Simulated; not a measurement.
**Trial inputs on CaZn**

The reference input for the program (plane-wave DFT with PAW):

```yaml
crystal:
  lattice:
    - [3.918170211, 0.0, 0.0]
    - [-1.9590851055, 3.3932349391, 0.0]
    - [0.0, 0.0, 4.330628]
  atoms:
    - { symbol: Ca, position: [0.0, 0.0, 0.0] }
    - { symbol: Zn, position: [0.66666667, 0.33333333, 0.5] }
basis:
  ecutwfc: 420
kpoints:
  mp_grid: { grid: [6, 6, 4] }
hamiltonian:
  xc: pbe
scf:
  occupations: { method: gaussian, width: 0.1 }
output:
  forces: true
  stress: true
  eigenvalues: true
```

Command:

```bash
dft run input.yaml --threads 1 --pin off --max-ram 1331MiB --backend cpu --events-out ev --progress --plain --runs-dir out
```

The run converges in 8 SCF iterations on 21 irreducible k-points: pressure -0.25 GPa, no gap.

Settings here are deliberately varied, not converged. Each trial's input is given as a difference from the reference's; energies are extrapolated to zero smearing where there is one, and pressure is positive in compression.

Trial 1 (one atom moved):

```diff
 crystal:
   atoms:
-    - { symbol: Zn, position: [0.66666667, 0.33333333, 0.5] }
+    - { symbol: Zn, position: [0.6666666667, 0.3333333333, 0.5461826784] }
 hamiltonian:
-  xc: pbe
+  xc: pw92
```

The run converges in 7 SCF iterations on 24 irreducible k-points: pressure -2.91 GPa, largest force 0.436 eV/Å, no gap.

Trial 2:

```diff
 basis:
-  ecutwfc: 420
+  ecutwfc: "23 Ha"
 kpoints:
-  mp_grid: { grid: [6, 6, 4] }
+  mp_grid: { kspacing: 0.87 }
+relax:
+  adjacent_minimum: "off"
+  f_tol: 0.007
+  max_steps: 10
```

The relaxation ends after 1 step and 6 SCF iterations, 0.00 meV per atom in free energy under its start, at 28.79 Å³/atom: energy 39.1 meV per atom below the reference, pressure -0.31 GPa, no gap. It warns that the SCF threshold is loose for the stress.

Trial 3 (strained):

```diff
 crystal:
   lattice:
-    - [3.918170211, 0.0, 0.0]
-    - [-1.9590851055, 3.3932349391, 0.0]
-    - [0.0, 0.0, 4.330628]
+    - [3.979966451, -0.0595746086, 0.0281005998]
+    - [-2.0415763499, 3.4034054486, 0.0260616372]
+    - [0.0310586927, 0.0511930005, 4.3362117238]
 basis:
-  ecutwfc: 420
+  ecutwfc: "43 Ry"
 kpoints:
-  mp_grid: { grid: [6, 6, 4] }
+  mp_grid: { grid: [3, 3, 1] }
 hamiltonian:
+  hubbard: { sites: [{ species: Zn, l: d, u_eff: 2.2 }] }
```

The run converges in 9 SCF iterations on 5 irreducible k-points: pressure -1.48 GPa, largest force 0.092 eV/Å, no gap. It warns that the count of filled bands differs between k-points. Under a U the state reached may not be the lowest.

Trial 4:

```diff
+magnetization:
+  spin_polarized: true
+  initial_magnetization: 2.0
+  spin_locking: { lock_magnetization: hard }
```

The run converges in 10 SCF iterations on 21 irreducible k-points: energy 466 meV per atom above the reference, pressure 1.51 GPa, no gap, cell moment 2.00 μB. It warns that the SCF threshold is loose for the stress.

Trial 5:

```diff
 basis:
+  ecutrho_ratio: 0
 hamiltonian:
+  dispersion: d4
 scf:
+  max_iter: 69
```

The program refuses the input:

```text
Error: invalid value for `basis.ecutrho_ratio`: must be in [1, 1024]; got 0
```

Next try, with these keys changed back:

```diff
 basis:
-  ecutrho_ratio: 0
```

The run converges in 8 SCF iterations on 21 irreducible k-points: pressure -1.04 GPa, no gap.

Trial 6:

```diff
 hamiltonian:
-  xc: pbe
+  xc: lda
 scf:
+  n_extra_bands: 2
```

The run converges in 6 SCF iterations on 21 irreducible k-points: pressure -3.27 GPa, no gap.

Trial 7 (volume scaled):

```diff
 crystal:
   lattice:
-    - [3.918170211, 0.0, 0.0]
-    - [-1.9590851055, 3.3932349391, 0.0]
-    - [0.0, 0.0, 4.330628]
+    - [3.9103181455, 0.0, 0.0]
+    - [-1.9551590727, 3.3864348508, 0.0]
+    - [0.0, 0.0, 4.3219493635]
 kpoints:
-  mp_grid: { grid: [6, 6, 4] }
+  mp_grid: { grid: [3, 3, 2], shift: [0, 0, 0.5] }
 hamiltonian:
-  xc: pbe
+  xc: pw92
 scf:
+  lower_state_search: "off"
```

The run converges in 7 SCF iterations on 3 irreducible k-points: pressure -3.31 GPa.

Wall times with 2 atoms in the input, where recorded: PBE+D4 single point, 2 s; LDA single point (3 runs), 0.8 to 2.7 s each; PBE relaxation, 2.3 s; PBE+U single point, 3.1 s; PBE single point (2 runs), 2 to 5.1 s each. They ran on one thread (processor not recorded). This isn't a like-for-like benchmark. The program was a development build.
